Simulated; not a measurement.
**AlAs: Ti on an Al site**

Method: DFT PBE, scalar-relativistic, plane waves, PAW. Run with 420 eV cutoff, 2×2×2 k-mesh, shifted by half a step, Gaussian smearing of 0.01 eV, collinear spin.

Host crystal, relaxed:

```
Al As
1.0
     0.00000    2.86396    2.86396
     2.86396    0.00000    2.86396
     2.86396    2.86396    0.00000
Al As
1 1
Direct
  0.00000 0.00000 0.00000
  0.75000 0.75000 0.75000
```

Supercell of 32 atoms, rows in host cell vectors: 1 -3 1; 1 1 -3; 1 1 1. Atoms relax at the host's cell, keeping the symmetry that the supercell leaves at the site. The cell is small, so energies carry finite-size errors of tenths of an eV. The host's Kohn–Sham gap is 1.50 eV. Atoms are taken from and returned to the elements' standard states. Charged cells are corrected for image charges with the computed static dielectric tensor (mean 11.6) and aligned with the host's potential at far atoms (alignment terms reach 0.18 eV; the program doubts the alignment in some charges, where it is up to 0.18 eV). No band-filling term is added, and the Fermi level counts from the host's valence band top.

Starting moments were lost in some runs.

Defect: Ti on an Al site at (0.000, 0.000, 0.000) of the host cell.

Problem. What is the formation energy of the neutral defect?

Solution. 1.01 eV.

Problem. Does the neutral defect carry a moment, and how do its surroundings relax?

Solution. It changes the cell's moment by 1.00 μB. The nearest neighbours before are 4 As at 2.48 Å; after relaxation the atoms near the site are 4 As at 2.52 Å; the largest move is 0.05 Å.

Problem. Charges +1, 0, -1 were computed. Which is stable where in the gap?

Solution. Among the charges computed the stable one is +1 at the valence band top, changing to 0 at 0.70 eV, changing to -1 at 1.43 eV. In charge 0 the cell has partly filled bands: a level of the defect may be part filled, the carrier may sit in the host's bands, or levels may cross between the k points, so transitions that involve it are doubtful. Without the alignment that the program doubts, the level (0/-1) would lie at 1.61 eV, outside the gap, so these runs don't decide whether the defect changes charge there. Levels between neighbouring charges: (+1/0) 0.70 eV, (0/-1) 1.43 eV.

Run times: 7 of the runs behind this took 1.9 to 95 s of wall time each (median 16 s), on 1 to 4 threads of Arm Neoverse V1 or Arm Neoverse V2 (where recorded). For example: PBE single point, 13 s on 4 threads; PBE relaxation (3 runs), 76 to 95 s each on 4 threads. Launch command of the longest: `dft run input.yaml --threads 4 --pin off --max-ram 6144MiB --backend cpu --events-out ev --progress --plain --runs-dir out`. Each time covers all that its run computed. Some machines were shared, and the program was a development build.
